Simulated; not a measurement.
The calculation used DFT r2SCAN, scalar-relativistic, plane waves, PAW. All cells share a 500 eV cutoff and Γ-centred k meshes spaced at most 0.3 Å⁻¹ (0.19 for metals, 2π included).

Temperature and zero-point effects are left out. The comparison covers the computed candidates alone. For metals, differences of a few meV/atom aren't resolved. No run is spin-polarised.

3 distinct structures were compared, and only named types are asked about.

**Question.** Which is lower for CdS2, the fluorite or the pyrite structure, and by how much?

**Answer.** The pyrite structure, by 675 meV/atom. It takes 21.3 Å³/atom against 21.4.

Cost: 6 of the runs behind this (r2SCAN cell relaxation) needed 15 s to 7.3 min of wall time each (median 59 s), on 1 to 2 threads of AMD EPYC 9B45 (Zen 5) or Arm Neoverse V1 (where recorded). Some shared hosts; development build.
